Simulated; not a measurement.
6 insulators and semiconductors (one withheld from the table), relaxed with r2SCAN and computed, in order of their electronic dielectric constant. Computed values for non-magnetic cells; some structures come from databases, others from prototypes and may be hypothetical.

```tsv
solid	mean ε∞, r2SCAN	gap, r2SCAN (eV)	gap, HSE06 (eV)	gap, PBE0 (eV)	PBE0 − HSE06 (eV)
AlPO4 (P3_121)	2.3	6.53	7.72	8.48	+0.76
Li3ClO (antiperovskite)	3.0	5.61	6.43	7.16	+0.73
La4N2S3 (Pnnm)	6.3	1.42	1.95	2.65	+0.70
ZnSe (F-43m)	6.4	1.87	2.42	3.05	+0.63
YHSe (P-6m2)	7.8	2.07	2.31	2.94	+0.63
```

Problem. MgZnO2 (R-3m) has a = 3.001 Å, c = 14.625 Å and an r2SCAN gap of 3.38 eV. Estimate its row.

Solution.
```json
{"solid": "MgZnO2 (R-3m)", "mean ε∞, r2SCAN": "3.7", "gap, r2SCAN (eV)": "3.38", "gap, HSE06 (eV)": "4.47", "gap, PBE0 (eV)": "5.19", "PBE0 − HSE06 (eV)": "+0.72"}
```

HSE06 opens the r2SCAN gap by 0.24 to 1.19 eV; the correlation with 1/ε∞ is 0.88, and six solids can't settle a trend.

The runs are scalar-relativistic, without spin-orbit coupling.

The meshes of the hybrids are coarse, so their gaps aren't converged to the digits shown.

For a response run the program warns that the ground state's bands aren't all converged, so ε∞ carries an extra error.

Run times: 46 timed runs behind this (inputs of 2 to 18 atoms) took 0.91 s to 3.1 min of wall time each (median 19 s), on 2 to 4 threads of various AMD EPYC, Arm Neoverse and Intel Xeon processors, plus one NVIDIA H100 GPU for 14 of the runs. The hosts were shared, and the program was a development build.
